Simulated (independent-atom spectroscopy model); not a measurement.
Photoelectron survey of KMgAs

Material: KMgAs, density 2.866 g/cm³ (from a DFT-relaxed cell). Simulated without chemical shifts from Dirac-Slater cross sections, dipole angular factors and TPP-2M paths; analyser transmission is flat. The TPP-2M gap parameter is set to 0, which shortens the paths if the solid is an insulator. Listed are full shells bound by more than 14 eV, with kinetic energy above 150 eV and area above 1 % of the strongest (a doublet is listed only if both partners pass the cuts on binding and kinetic energy, and then whole if its stronger partner passes 1 %); Auger lines and the 2s levels of N, O and F are left out, and shallow levels are bands in real solids.

Conditions: photon energy 1486.7 eV, 45° between source and analyser.

```csv
binding energy (eV),assignment,relative intensity
18.3,K 3p,15.1
34.8,K 3s,10.6
41.7,As 3d,76.9
49.3,Mg 2p,14.5
88.6,Mg 2s,20.8
141.2,As 3p3/2,100.0
146.2,As 3p1/2,52.0
204.7,As 3s,44.9
294.6,K 2p3/2,92.2
297.3,K 2p1/2,47.3
378.6,K 2s,69.5
1303.0,Mg 1s,94.7
```
